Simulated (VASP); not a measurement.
Wanted: the native input for a VASP 6.6.1 run.

```yaml
Task: band structure
Functional: PBE0
Potentials_or_basis: VASP PAW PBE potentials, release 64 (P, Al)
Cutoff: 520 eV
k_mesh: 6 × 6 × 6
Occupations: gaussian, width 0.02 eV
Spin: no spin polarisation
Ladder: gaps
Grid_for_exact_exchange_PRECFOCK: Fast
Exchange_at_q_=_0: truncated
Further_INCAR_settings: ALGO = Normal; EDIFF = 1e-06
```

The system is AlP.

```
CELL_PARAMETERS angstrom
0.00000 2.72550 2.72550
2.72550 0.00000 2.72550
2.72550 2.72550 0.00000
ATOMIC_POSITIONS crystal
P 0.75000 0.75000 0.75000
Al 0.00000 0.00000 0.00000
```

One way to write it, as run:

POSCAR

```
AlP
1.0
    0.0000000000      2.7255000000      2.7255000000
    2.7255000000      0.0000000000      2.7255000000
    2.7255000000      2.7255000000      0.0000000000
P Al
1 1
Direct
    0.7500000000      0.7500000000      0.7500000000
    0.0000000000      0.0000000000      0.0000000000
```

INCAR.step1

```
ALGO = Normal
EDIFF = 1E-5
ENCUT = 520
GGA = PE
ISIF = 2
ISMEAR = 0
KPAR = 4
LASPH = T
LCHARG = F
LREAL = F
LWAVE = T
NELM = 60
PREC = Accurate
SIGMA = 0.02
```

INCAR.step2

```
AEXX = 0.25
ALGO = Normal
EDIFF = 1E-6
ENCUT = 520
GGA = PE
HFRCUT = -1
ISIF = 2
ISMEAR = 0
ISTART = 1
KPAR = 4
LASPH = T
LCHARG = F
LHFCALC = T
LREAL = F
LWAVE = F
NELM = 60
PREC = Accurate
PRECFOCK = Fast
SIGMA = 0.02
```

KPOINTS

```
k-points
0
Gamma
  6 6 6
```

KPOINTS_OPT

```
path GXWKGLUWLK,UX
8
line-mode
reciprocal
 0.0000000000  0.0000000000  0.0000000000  G
 0.5000000000  0.0000000000  0.5000000000  X

 0.5000000000  0.0000000000  0.5000000000  X
 0.5000000000  0.2500000000  0.7500000000  W

 0.5000000000  0.2500000000  0.7500000000  W
 0.3750000000  0.3750000000  0.7500000000  K

 0.3750000000  0.3750000000  0.7500000000  K
 0.0000000000  0.0000000000  0.0000000000  G

 0.0000000000  0.0000000000  0.0000000000  G
 0.5000000000  0.5000000000  0.5000000000  L

 0.5000000000  0.5000000000  0.5000000000  L
 0.6250000000  0.2500000000  0.6250000000  U

 0.6250000000  0.2500000000  0.6250000000  U
 0.5000000000  0.2500000000  0.7500000000  W

 0.5000000000  0.2500000000  0.7500000000  W
 0.5000000000  0.5000000000  0.5000000000  L

 0.5000000000  0.5000000000  0.5000000000  L
 0.3750000000  0.3750000000  0.7500000000  K

 0.6250000000  0.2500000000  0.6250000000  U
 0.5000000000  0.0000000000  0.5000000000  X
```

Potentials or basis: VASP PAW PBE potentials, release 64 (P, Al).

Command:

```bash
$ cat potpaw_PBE.64/P/POTCAR potpaw_PBE.64/Al/POTCAR > POTCAR
$ cp INCAR.step1 INCAR
$ mpirun -np 4 vasp_std > vasp.out
$ cp INCAR.step2 INCAR
$ mpirun -np 4 vasp_std > vasp.out
```

It gave:

| Property | Result |
| --- | --- |
| Pressure | 0.9 GPa |
| Band gap on the k mesh | 2.94 eV, indirect (least direct gap 4.96 eV) |
| Band gap along the path | 2.94 eV, indirect (least direct gap 4.96 eV) |

Caveat: the PAW data sets were made with another functional, which shifts forces and pressure a little.

It took 2.8 min on 4 MPI ranks on Intel(R) Xeon(R) Platinum 8259CL CPU @ 2.50GHz (Skylake/Cascade Lake), with other jobs on the host, peak memory 0.21 GiB a rank.
